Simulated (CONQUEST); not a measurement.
**PtS under changes of volume**

One of the cells (18.672 Å³/atom); the others are scaled copies at fixed shape and fractional positions:

```
CELL_PARAMETERS angstrom
3.49446 0.00000 0.00000
0.00000 3.49446 0.00000
0.00000 0.00000 6.11629
ATOMIC_POSITIONS crystal
Pt 0.50000 0.00000 0.00000
Pt 0.00000 0.50000 0.50000
S 0.00000 0.00000 0.75000
S 0.00000 0.00000 0.25000
```

The cell comes from a database or a generator and needn't be the stable form of this composition.

* Program: CONQUEST 1.3
* Functional: PBE
* Potentials or basis: PseudoDojo NC PBE, DZP, grid of 36 × 36 × 60 points
* k mesh: 8 × 8 × 5
* Occupations: fermi-dirac, width 0.05 eV
* Spin: no spin polarisation

| volume (Å³/atom) | energy over the lowest point (meV/atom) | pressure (GPa) | gap on the mesh (eV) |
| --- | --- | --- | --- |
| 17.552 | 89.30 | 17.3 | 0.48 |
| 17.925 | 54.19 | 13.1 | 0.38 |
| 18.298 | ? | ? | ? |
| 18.672 | 11.87 | 5.5 | 0.19 |
| 19.045 | 2.72 | 2.5 | none |
| 19.419 | 0.00 | 0.0 | none |
| 19.792 | 2.97 | -2.5 | none |

Problem. What does the run at 18.298 Å³/atom give?

Solution. Energy over the lowest point 28.50 meV/atom; pressure 9.1 GPa; gap on the mesh 0.28 eV.

Worked out: A Birch-Murnaghan fit of order 3 (a polynomial in V^(-2/3)) to the other rows has its minimum at 19.40 Å³/atom with B0 = V·E''(V) = 128 GPa and B' = 6.1 at fixed shape and positions, which overstates the stiffness. It gives 28.77 meV/atom at 18.298 Å³/atom, against the run's 28.50, and -dE/dV = 9.0 GPa, against 9.1.

Energies are extrapolated to zero smearing.

Caveats: the basis of atomic orbitals isn't converged, which shifts pressures, moduli and gaps; spin-orbit coupling is left out, which moves the levels of the heavy elements (some runs); an odd mesh through Γ misses points on the zone boundary, where band edges often lie (some runs).

A gap of «none» marks a metal or a gap under the smearing width.

Cost: 7 timed runs behind this (PBE equation of state) took 1.7 to 2.5 min of wall time each (median 1.7 min), on one thread of Intel Xeon Platinum 8259CL (Skylake/Cascade Lake). Launch command: `OMP_NUM_THREADS=1 Conquest`. The hosts were shared, so the times are rough.
